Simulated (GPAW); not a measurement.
A run of GPAW 26.7.0 is set up as follows.

Contents of run.py:

```python
from ase import Atoms
from ase.dft.bandgap import bandgap
from ase.io import write
from ase.units import GPa
from gpaw import GPAW, PW

atoms = Atoms(['Nb', 'Al', 'Al', 'Al'],
              cell=[[-1.9169829227, 1.9169829227, 4.2924503537],
                    [1.9169829227, -1.9169829227, 4.2924503537],
                    [1.9169829227, 1.9169829227, -4.2924503537]],
              scaled_positions=[[0.012524, -0.006512, 0.001621],
                                [0.266756, 0.778599, 0.540491],
                                [0.747673, 0.253498, 0.506682],
                                [0.5226, 0.505094, 0.019887]],
              pbc=True)

calc = GPAW(mode=PW(600),
            xc='PBE',
            kpts={'size': (10, 10, 10), 'gamma': True},
            occupations={'name': 'fermi-dirac', 'width': 0.05},
            nbands=24,
            convergence={'density': 1e-05, 'energy': 1e-05},
            maxiter=150,
            txt='gpaw.txt')
atoms.calc = calc
energy = atoms.get_potential_energy()
forces = atoms.get_forces()
stress = atoms.get_stress()
calc.write('gs.gpw')
write('result.traj', atoms)
print(f'Energy: {energy:.6f} eV')
print('Forces (eV/A):')
print(forces.round(4))
print('Stress (GPa):', (stress / GPa).round(3))
print('Fermi level:', round(calc.get_fermi_level(), 4), 'eV')
print(f'Gap: {bandgap(calc)[0]:.4f} eV, direct: {bandgap(calc, direct=True)[0]:.4f} eV')
```

Potentials or basis: GPAW PAW data sets (gpaw-data 1.2.1), pw.

Launch:

```console
$ OMP_NUM_THREADS=1 python run.py
```

(1) Predict the pressure.

(2) Predict the largest force.

(3) What does it give for the band gap on the k mesh?

## Answers

(1) 2.5 GPa.

(2) 0.810 eV/Å.

(3) none (metal or under the smearing width).

The PBE single point behind this (4 atoms in its input) needed 9.9 min of wall time on one thread of Arm Neoverse V2. The host was shared, so the time is rough.
